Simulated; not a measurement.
**CrI₂**

Level of theory: DFT, PBE, scalar-relativistic, collinear spin; plane waves to 420 eV with PAW datasets, Γ-centred 8×8×2 mesh, 0.05 eV Gaussian smearing. The datasets are the program's generated set soft_2.

```xyz
6
Lattice="2.0866 -3.5045 0.0000 2.0866 3.5045 0.0000 0.0000 0.0000 14.8304" Properties=species:S:1:pos:R:3 pbc="T T T"
Cr    2.0866    1.1492   13.0449
Cr    2.0866   -1.1492    5.6296
I     2.0866   -1.1289   11.4323
I     2.0866    1.1289    4.0171
I     2.0866   -3.4267    7.2452
I     2.0866    3.4267   -0.1700
```

The chain of runs began from a cell as deposited in COD, expanded in volume. The relaxation kept the space group but changed the cell's proportions, one axis by 10 % at equal volume, so the results may not describe the measured structure. The database's entry of this formula in the relaxed cell's space group, Cmc2_1, has axes of 3.915 × 7.560 × 13.553 Å and 33.43 Å³/atom (1973), the relaxed one 4.173 × 7.009 × 14.830 Å and 36.15.

Magnetic state: ferromagnetic, site spin moments Cr 3.67 μB.

The run above is the reference. The same cell was run again with other input settings; several of them aren't fit for production, so the rows show the settings' effect and aren't properties of the material.

| keys changed | outcome | ΔE (meV/atom) | P (GPa) | gap on the mesh (eV) | cell moment (μB) | largest force component (eV/Å) | SCF iterations | rough core-seconds | new warnings |
| --- | --- | --- | --- | --- | --- | --- | --- | --- | --- |
| none (reference) | converged | 0.0 | 0.0 | metal | 8.00 | 0.001 | – | – | – |
| kpoints.mp_grid.grid: [8, 8, 2] → [4, 4, 1]; hamiltonian.hubbard: {"sites": [{"species": "Cr", "l": "d", "u_eff": 3.0}], "double_counting": "fll"} | converged | – | 1.6 | 0.11 | 8.00 | 0.232 | 36 | 80 | – |
| scf.occupations.width: 0.05 → 0.005 | converged | 0.1 | 0.0 | metal | 8.00 | 0.005 | 13 | 80 | – |
| hamiltonian.xc: "pbe" → "rpbe"; kpoints.mp_grid.grid: [8, 8, 2] → [4, 4, 1] | converged | – | 1.5 | metal | 8.00 | 0.116 | 12 | 10 | – |
| basis.ecutwfc: 420 → "350 eV"; accuracy: "low"; scf.occupations.width: 0.05 → 0.01 | converged | 9.2 | 0.0 | metal | 8.00 | 0.003 | 12 | 60 | cutoff below recommended |
| scf.n_extra_bands: 32; scf.mixing.algorithm: "broyden"; scf.mixing.beta: 0.7 | converged | 0.0 | 0.0 | metal | 8.00 | 0.001 | 12 | 100 | – |
| accuracy: "low"; scf.eigensolver.kind: "davidson" | converged | 0.0 | 0.0 | metal | 8.00 | 0.001 | 12 | 90 | – |

ΔE is the energy with the smearing extrapolated to zero. It is left out where the change alters the Hamiltonian or the spin treatment. The varied runs start from atomic densities (corrected by the program's trained start where that serves), with the default search for lower states unless a row changes it, while the reference went on from a saved state, so a magnet may end in another state whatever the setting.

Problem. What happens with these changes: scf.occupations.method: "gaussian" → "methfessel_paxton"; scf.occupations.width: 0.05 → 0.001?

Solution. outcome converged, ΔE (meV/atom) 0.1, P (GPa) 0.0, gap on the mesh (eV) metal, cell moment (μB) 8.00, largest force component (eV/Å) 0.007, SCF iterations 12, rough core-seconds 60.

2 further runs (cut off, refused for memory, with changed atoms or starts, or in doubt) are left out.

Of the reference: These numbers lack spin–orbit coupling. The run wasn't fully tested for a lower electronic state. Site moments are of spin, integrated over atomic spheres. The structure is built of weakly bound layers, and this functional has no dispersion term, so their spacing and all that hangs on it (volume, the soft elastic constants, low modes, dielectric constants) are poorly given. Compounds of this kind are often insulators, Mott or charge-transfer ones with an open 3d shell, so the metal found may come from the functional, which lacks a U or exact exchange, or from the structure.
